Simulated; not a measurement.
Runs of the program on CdO2. The structure is trigonal, space group P-3m1 (No. 164). The conventional cell has a = 3.476 Å, b = 3.476 Å, c = 4.148 Å, α = 90.00°, β = 90.00°, γ = 120.00°. Cd (site symmetry -3m) has 6 O at 2.25 Å as nearest neighbours. O (site symmetry 3m) is surrounded by 3 Cd at 2.25 Å. The cell comes from a database or a generator and needn't be the stable form of this composition.

```tsv
task	level	spin	cell	points for each segment of the path	gap on the mesh (eV)	pressure (GPa)	relaxed volume (Å³/atom)	largest force (eV/Å)
band structure	PBEsol	off	as given	14	none	-10.6	-	(b)
relaxation of cell and atoms	PBEsol	off	relaxed	-	none	0.0	11.68	-
relaxation of cell and atoms	PBEsol+D3(BJ)	off	relaxed	-	none	0.0	11.39	-
relaxation of cell and atoms	PBEsol+D4	off	relaxed	-	none	0.0	(a)	-
relaxation of cell and atoms	PBEsol+D3(BJ)-ATM	off	relaxed	-	none	0.0	11.45	-
band structure	PBEsol	SOC, no magnetisation	as given	14	none	(c)	-	0.33
```

Alike in all rows: potentials or basis built-in PAW; k mesh 9 × 9 × 7; cutoff (eV) 420; smearing fermi-dirac 0.05 eV.

Task: Fill in the values left out.

Result: (a) 11.46; (b) 0.32; (c) -10.7.

Caveats: the PAW data sets come from PBE, with cores solved anew for the run's functional, which leaves a small shift of forces and pressure; the volume moved by over 15 % (some runs); the plane-wave basis is chosen anew once the cell has moved, so the energies of steps on either side of that aren't comparable (some runs); pairwise dispersion overbinds metals, which lowers pressure and volume (some runs).

A k mesh can miss the band edges, and rows without SOC leave out spin-orbit coupling on Cd.

A gap of «none» marks a metal or a gap under the smearing width.

Time and hardware: 6 timed runs behind this (inputs of 3 atoms) took 6.7 to 45 s of wall time each (median 34 s), on 2 threads of Intel Xeon at 2.5 GHz (Skylake/Cascade Lake). Of these: PBEsol band structure, 6.7 s; PBEsol cell relaxation, 32 s; PBEsol+D3(BJ) cell relaxation, 34 s; PBEsol+D4 cell relaxation, 34 s; PBEsol band structure with spin-orbit coupling, 45 s. Each time covers all that its run computed. The hosts were shared with other jobs. The program was a development build.
